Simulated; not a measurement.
LiCu$_{2}$P$_{2}$ (I4/mmm)

Method: DFT PBE, scalar-relativistic, plane waves, PAW.

Plane waves to 420 eV, a k mesh through Γ of 14×14×14 on the computed 5-atom cell and Gaussian smearing (0.10 eV); no spin polarisation.

The structure is relaxed at this level of theory with its symmetry kept. Whether it is the stable form of this composition wasn't checked.

```
CELL_PARAMETERS angstrom
-1.94973 1.94973 4.76450
1.94973 -1.94973 4.76450
1.94973 1.94973 -4.76450
ATOMIC_POSITIONS crystal
Li 0.00000 0.00000 0.00000
Cu 0.75000 0.25000 0.50000
Cu 0.25000 0.75000 0.50000
P 0.38672 0.38672 0.00000
P 0.61328 0.61328 0.00000
```

* Space group: I4/mmm (No. 139)
* Volume per atom: 14.49 Å³
* Formation energy from the elements' standard states (uncorrected): -0.339 eV/atom
* Kohn–Sham band gap: none (metal)
* Density of states at the Fermi level: 1.00 states/eV per cell
* Löwdin character within 0.5 eV of the Fermi level: P 3p 61 %, Cu 3d 24 %, unprojected 8 %
* Bulk modulus: 89 GPa
* Its pressure derivative: 4.5
* Bader charges (e): Li (1 in the cell) 0.89, Cu (2 in the cell) 0.18, P (2 in the cell) -0.63

Run times: 12 of the runs behind this took 3.3 s to 2.2 min of wall time each (median 1.7 min), on one thread (processor not recorded). Of these: PBE fixed-volume relaxation (7 runs), 85 s to 2.2 min each; PBE single point, 2 min; PBE cell relaxation, 2.2 min. The times give a sense of scale, and aren't a controlled comparison. The program was a development build.
